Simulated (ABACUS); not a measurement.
The system is TiSi.

```
CELL_PARAMETERS angstrom
3.79895 0.00000 0.00000
0.00000 1.80670 2.13948
0.00000 -1.80670 2.13948
ATOMIC_POSITIONS crystal
Ti 0.00000 0.04484 0.04484
Si 0.50000 0.55666 0.55666
```

The cell comes from a database or a generator and needn't be the stable form of this composition.

Base run:

| Item | Value |
| --- | --- |
| Program | ABACUS 3.10.1 |
| Functional | PBE |
| Potentials or basis | PseudoDojo NC SR 0.4.1 PBE standard |
| Cutoff | 1143 eV |
| Density cutoff | 4572 eV |
| Basis | plane waves |
| k mesh | 5 × 7 × 7 |
| Occupations | fermi-dirac, width 0.05 eV |
| Spin | no spin polarisation |

Its results: band gap on the k mesh none (metal or under the smearing width); pressure -0.3 GPa; largest force 0.049 eV/Å.

Task: The run is repeated on the same cell with these changes: cutoff from 1143 eV to 1361 eV; density cutoff from 4572 eV to 5442 eV; basis from plane waves to DZP LCAO (the cutoffs set its grid). What comes out?

Result: Band gap on the k mesh none (metal or under the smearing width); pressure 1.1 GPa; largest force 0.052 eV/Å.

Caveats: the atomic orbitals were generated for these runs and aren't a published set (some runs); the basis of atomic orbitals isn't converged, which shifts pressures, moduli and gaps (some runs).

Run times: of two timed runs behind this (PBE single point; inputs of 2 atoms), the shorter needed 5 s of wall time and the longer 5.7 s, on 4 MPI ranks of Intel Xeon 6975P-C (Granite Rapids). The hosts were shared with other jobs.
